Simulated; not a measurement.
Runs of the program on NiTe2 (Melonite). It takes space group P-3m1 (No. 164, trigonal). The conventional cell has a = 3.861 Å, b = 3.861 Å, c = 5.297 Å, α = 90.00°, β = 90.00°, γ = 120.00°. Around Te (site symmetry 3m) lie 3 Ni at 2.59 Å. Around Ni (site symmetry -3m) lie 6 Te at 2.59 Å.

```tsv
level	U	hubbard projectors	double counting	gap on the mesh (eV)	pressure (GPa)	moment (μB)	largest force (eV/Å)
PBEsol+U	Ni d U = 6 eV	ortho-atomic (the default)	fll (the default)	none	(a)	(c)	0.18
PBEsol+U	Ni d U = 4 eV	ortho-atomic (the default)	fll (the default)	none	-3.3	0.20	0.22
PBEsol+U	Ni d U = 3 eV	ortho-atomic (the default)	fll (the default)	none	(b)	0.00	0.22
PBEsol	-	-	-	none	-3.1	0.00	0.22
PBEsol+U	Ni d U = 2 eV	ortho-atomic (the default)	fll (the default)	none	-3.3	0.00	0.22
PBEsol+U	Ni d U = 5 eV	ortho-atomic (the default)	fll (the default)	none	-3.2	0.27	0.21
PBEsol+U	Ni d U = 1 eV	ortho-atomic (the default)	fll (the default)	none	-3.2	0.00	0.22
```

Alike in all rows: task band structure; potentials or basis built-in PAW; spin collinear, ferromagnetic start; cell as given; k mesh 8 × 8 × 5; cutoff (eV) 420; smearing fermi-dirac 0.05 eV.

Task: Fill in the values left out.

Result: (a) -2.9; (b) -3.4; (c) 0.33.

Caveats: spin-orbit coupling is left out, which moves the levels of the heavy elements; the PAW data sets come from PBE, with cores solved anew for the run's functional, which leaves a small shift of forces and pressure; the magnetic or orbital state may not be the lowest (some runs); the U is typed as a test and isn't derived for this compound (some runs); the starting moments weren't kept (some runs).

A k mesh can miss the band edges, and the runs leave out spin-orbit coupling on Te.

A gap of «none» marks a metal or a gap under the smearing width.

Wall times with 3 atoms in the input: PBEsol band structure, 24 s; PBEsol+U band structure (6 runs), 21 to 75 s each. They ran on 2 threads of Intel Xeon Platinum 8259CL (Skylake/Cascade Lake). Launch command: `dft run input.yaml --threads 2 --pin off --max-ram 5632MiB --backend cpu --events-out ev --progress --plain --runs-dir out`. This isn't a like-for-like benchmark. The hosts were shared with other jobs. The program was a development build.
